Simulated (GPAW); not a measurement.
Crystal: AlRh.

```
CELL_PARAMETERS angstrom
2.97732 0.00000 0.00000
0.00000 2.97732 0.00000
0.00000 0.00000 2.97732
ATOMIC_POSITIONS crystal
Rh 0.50000 0.50000 0.50000
Al 0.00000 0.00000 0.00000
```

The cell comes from a database or a generator and needn't be the stable form of this composition.

Program: GPAW 26.7.0. Alike in all runs: task band structure; no spin polarisation; cell as given; k mesh 9 × 9 × 9; cutoff (eV) 600; smearing fermi-dirac 0.05 eV.

Question: Order these runs on this cell by their pressure, lowest first.
A. level LDA; potentials or basis the program's PAW data sets (release 1.2.1) made for this functional, pw
B. level BLYP; potentials or basis PAW data sets generated in the run's folder for this functional, pw; eigensolver davidson
C. level revPBE; potentials or basis the program's PAW data sets (release 1.2.1) made for this functional, pw
D. level PBEsol; potentials or basis PAW data sets generated in the run's folder for this functional, pw
E. level r2SCAN; potentials or basis GPAW PAW data sets (gpaw-data 1.2.1), pw

Answer: A (-4.5 GPa), D (0.7 GPa), E (2.6 GPa), C (9.5 GPa), B (12.8 GPa).

Caveats: the PAW data sets were made with another functional, which shifts forces and pressure a little (some runs).

Runs at the PBE level aren't shown here.

Wall times with 2 atoms in the input: LDA band structure, 35 s; revPBE band structure, 38 s; PBEsol band structure, 39 s; BLYP band structure, 51 s; r2SCAN band structure, 94 s. They ran on one thread of Arm Neoverse V1. Each time covers all that its run computed. The hosts were shared with other jobs, which can slow a run.
